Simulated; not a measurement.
Runs of the program on ZnSO4. The structure is cubic, space group F-43m (No. 216). The conventional cell has a = 7.746 Å, b = 7.746 Å, c = 7.746 Å, α = 90.00°, β = 90.00°, γ = 90.00°. Zn (site symmetry -43m) is surrounded by 4 O at 1.90 Å. Around S (site symmetry -43m) lie 4 O at 1.45 Å. O (site symmetry 3m) is surrounded by 1 S at 1.45 Å. The cell comes from a database or a generator and needn't be the stable form of this composition.

```csv
task,level,cell,cutoff (eV),points for each segment of the path,gap on the mesh (eV),pressure (GPa),relaxed volume (Å³/atom),largest force (eV/Å)
relaxation of cell and atoms,PBEsol,relaxed,420,-,(b),0.0,19.70,0.01
band structure,LDA,as given,420,14,4.61,0.2,-,0.96
band structure,r2SCAN,as given,500,14,5.43,2.5,-,(a)
relaxation of cell and atoms,LDA,relaxed,420,-,4.73,0.0,19.06,-
band structure,PBEsol,as given,420,14,4.72,3.3,-,(c)
```

Alike in all rows: potentials or basis built-in PAW; no spin polarisation; k mesh 6 × 6 × 6; smearing fermi-dirac 0.05 eV.

Fill in the values left out.

(a) 0.69; (b) 4.52; (c) 1.19.

Caveats: the PAW data sets come from PBE, with cores solved anew for the run's functional, which leaves a small shift of forces and pressure; the plane-wave basis is chosen anew once the cell has moved, so the energies of steps on either side of that aren't comparable (some runs); forces of over 1 eV/Å show positions far from the minimum, so gaps and moduli don't describe the material at rest (some runs).

A k mesh can miss the band edges.

Runs at the PBE level aren't shown here.

Wall-clock times with 6 atoms in the input: LDA cell relaxation, 20 s; PBEsol band structure, 21 s; PBEsol cell relaxation, 22 s; LDA band structure, 31 s; r2SCAN band structure, 36 s. They ran on one thread of Intel Xeon at 2.3 GHz. Launch command: `dft run input.yaml --threads 1 --pin off --max-ram 3584MiB --backend cpu --events-out ev --progress --plain --runs-dir out`. This isn't a like-for-like benchmark. The hosts were shared, so the times are rough. The program was a development build.
